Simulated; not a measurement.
# CuO (Tenorite): the effect of functional

The system is CuO (Tenorite).

```
CELL_PARAMETERS angstrom
2.38778 -1.74486 0.00000
2.38778 1.74486 0.00000
-0.86670 0.00000 5.15707
ATOMIC_POSITIONS crystal
Cu 0.50000 0.00000 0.50000
Cu 0.00000 0.50000 0.00000
O 0.41840 0.58160 0.75000
O 0.58160 0.41840 0.25000
```

The cell isn't the ideal one: volume scaled by 1.06.

Alike in all runs:

```yaml
Program: an electronic-structure code
Task: single point
Potentials_or_basis: all-electron LAPW, scalar-relativistic
Basis_error_allowed: 0.002 eV/atom
k_mesh: 10 × 10 × 5
Occupations: fermi-dirac, width 0.05 eV
Spin: no spin polarisation
```

```tsv
functional	cutoff	pressure (GPa)	largest force (eV/Å)
LDA	389 eV (chosen from the basis error)	-17.7	0.62
PBEsol	390 eV (chosen from the basis error)	?	?
r2SCAN	390 eV (chosen from the basis error)	-10.6	0.45
```

Problem. What does the run with functional PBEsol give?

Solution. Pressure -11.5 GPa; largest force 0.52 eV/Å.

Caveats: the run has no spin polarisation.

Wall time of the runs with 4 atoms in the input: LDA single point, 43 s; r2SCAN single point, 47 s; PBEsol single point, 49 s. They ran on 2 threads of Arm Neoverse V2. Each time covers all that its run computed. The hosts were shared with other jobs. The program was a development build.
